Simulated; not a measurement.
# Structures of Li4HN: which is lowest?

Plane-wave DFT with scalar-relativistic PAW potentials, cutoff 420 eV, Γ-centred meshes chosen by cell and gap, Gaussian smearing with energies taken to zero width. Every cell was relaxed (cell and atoms) in a run of its own, within the symmetry of its start. Functional: PBE.

Relaxed structures (starts from databases or built by putting these elements on another compound's sites):
A. I4_1/amd, 12 atoms in the computed cell, a = 6.324 Å, c = 6.334 Å; sites (symmetry × multiplicity) Li .m. × 16, H -4m2 × 4, N -4m2 × 4; start: built
B. C2/c, 12 atoms in the computed cell, a = 6.422 Å, b = 7.741 Å, c = 5.640 Å, β = 121.4°; sites (symmetry × multiplicity) Li 1 × 8 + 1 × 8, H 2 × 4, N 2 × 4; start: built
C. I4_1/a, 12 atoms in the computed cell, a = 4.848 Å, c = 9.884 Å; sites (symmetry × multiplicity) Li 1 × 16, H -4.. × 4, N -4.. × 4; start: database
D. I-4, 6 atoms in the computed cell, a = 5.209 Å, c = 5.037 Å; sites (symmetry × multiplicity) Li 1 × 8, H -4.. × 2, N -4.. × 2; start: built

**Question.** Rank them by energy. Could pressure change the order?

**Answer.**
```csv
structure,group,E − E(lowest) (meV/atom),V (Å³/atom),gap on mesh (eV)
C,I4_1/a,0.0,9.68,2.00
B,C2/c,12.2,9.98,2.06
A,I4_1/amd,17.3,10.55,1.62
D,I-4,242,11.39,0.38
```

C is lowest, 12 meV/atom under B. The lowest is also the densest of these, so pressure wouldn't bring one of the others in at first order. Other structures may lie lower than all of these, and vibrations aren't counted.

Cost: 4 timed runs behind this (PBE cell relaxation; inputs of 6 to 12 atoms) took 21 s to 2.1 min of wall time each, on one thread of Arm Neoverse V1 or Arm Neoverse V2. Launch command: `dft run input.yaml --threads 1 --pin off --max-ram 2560MiB --backend cpu --events-out ev --progress --plain --runs-dir out`. The hosts were shared with other jobs. The program was a development build.
